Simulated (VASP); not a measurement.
HgTe:

```
CELL_PARAMETERS angstrom
4.65544 0.00000 0.00000
-2.32772 4.03173 0.00000
0.00000 0.00000 10.42319
ATOMIC_POSITIONS crystal
Hg 0.68386 0.00000 0.33333
Hg 0.00000 0.68386 0.66667
Hg 0.31614 0.31614 0.00000
Te 0.51443 0.00000 0.83333
Te 0.00000 0.51443 0.16667
Te 0.48557 0.48557 0.50000
```

Measurements of this composition are mostly on another form, of space group No. 216.

| Item | Value |
| --- | --- |
| Program | VASP 6.6.1 |
| Task | single point |
| Functional | PBEsol |
| Potentials or basis | VASP PAW PBE potentials, release 64 (Hg, Te) |
| Cutoff | 520 eV |
| k mesh | 7 × 7 × 3 |
| Occupations | fermi-dirac, width 0.05 eV |
| Spin | no spin polarisation |

On this cell: pressure -1.5 GPa; largest force 0.040 eV/Å; band gap on the k mesh 0.62 eV, indirect (least direct gap 0.77 eV).

The same run follows on a disturbed copy (atoms moved at random, drawn with an rms of 0.05 Å):

```xyz
6
Lattice="4.6554 0.0000 0.0000 -2.3277 4.0317 0.0000 0.0000 0.0000 10.4232" Properties=species:S:1:pos:R:3 pbc="T T T"
Hg    3.1913    0.0121    3.4774
Hg   -1.6614    2.7843    6.9238
Hg    0.6925    1.2790    0.0401
Te    2.3834    0.0032    8.6632
Te   -1.2001    2.1505    1.7385
Te    1.1322    1.9506    5.2018
```

Task: What does the disturbed cell give?

Result: The energy moves by +5.7 meV/atom; pressure -1.7 GPa; largest force 0.505 eV/Å; band gap on the k mesh 0.65 eV, indirect (least direct gap 0.78 eV).

Forces in eV/Å, atoms in the order of the input:
```
Hg  -0.068  0.170 -0.122
Hg   0.327  0.099  0.329
Hg   0.339 -0.111 -0.358
Te  -0.274  0.074  0.102
Te  -0.133 -0.168  0.236
Te  -0.190 -0.063 -0.189
```

Stress tensor (GPa, compression positive):
```
-1.32  0.11  0.23
 0.11 -1.99  0.06
 0.23  0.06 -1.93
```

Caveats: the PAW data sets were made with another functional, which shifts forces and pressure a little; spin-orbit coupling is left out, which moves the levels of the heavy elements; an odd mesh through Γ misses points on the zone boundary, where band edges often lie.

Cost: of two timed runs behind this (PBEsol single point; inputs of 6 atoms), the shorter needed 43 s of wall time and the longer 2.1 min, on 2 MPI ranks of Intel Xeon 6975P-C (Granite Rapids). Launch command: `mpirun -np 2 vasp_std > vasp.out`. The hosts were shared with other jobs, which can slow a run.
